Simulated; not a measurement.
A relaxed cell of B3Ru2 is given with its symmetry left out. The cell was found from a structure generator's guess, not taken from experiment.

All numbers below come from DFT PBE, scalar-relativistic, plane waves, PAW. Cutoff 420 eV, Γ-centred mesh, Gaussian smearing, no spin polarisation.

```yaml
crystal:
  lattice:
    - [-2.06638, 2.06638, 2.79640]
    - [2.06638, -2.06638, 2.79640]
    - [2.06638, 2.06638, -2.79640]
  atoms:
    - { symbol: B, position: [0.19284, 0.19284, 0.00000] }
    - { symbol: B, position: [0.80716, 0.80716, 0.00000] }
    - { symbol: B, position: [0.50000, 0.50000, 0.00000] }
    - { symbol: Ru, position: [0.50000, 0.00000, 0.50000] }
    - { symbol: Ru, position: [0.00000, 0.50000, 0.50000] }
```

Formation energies are uncorrected and refer to the elements' standard structures at the same level.

Problem. What space group does it have?

Solution. I4/mmm (No. 139). Conventional cell: a = 4.133 Å, c = 5.593 Å. B on a site of symmetry 4mm has 1 B at 1.72 Å, 1 B at 2.16 Å and 4 Ru at 2.33 Å; B on a site of symmetry 4/mmm is surrounded by 2 B at 1.72 Å and 4 Ru at 2.07 Å; Ru has 2 B at 2.07 Å and 4 B at 2.33 Å.

Problem. What is its formation energy per atom?

Solution. +0.34 eV/atom. A positive value: parting into the elements would lower its energy.

Problem. Is it a metal?

Solution. Yes, bands cross the Fermi level on the 12×12×12 mesh.

The last run used a 12×12×12 mesh for its 5-atom cell and Gaussian smearing of 0.10 eV. A structure relaxed within its symmetry needn't be a true minimum. Another cell of B3Ru2 relaxed alike, in P6_3/mmc (a cell as deposited in COD), lies 0.67 eV/atom lower, so this cell isn't the stable form at this level.

Wall times, where recorded: PBE single point (2 runs, 5 atoms), 1.2 to 4.2 s each; PBE cell relaxation (3 runs, 5 to 10 atoms), 12 to 35 s each. They ran on one thread of Intel Xeon 6975P-C (Granite Rapids). Launch command: `dft run input.yaml --threads 1 --pin off --max-ram 2560MiB --backend cpu --events-out ev --progress --plain --runs-dir out`. This isn't a like-for-like benchmark. The hosts were shared, and the program was a development build.
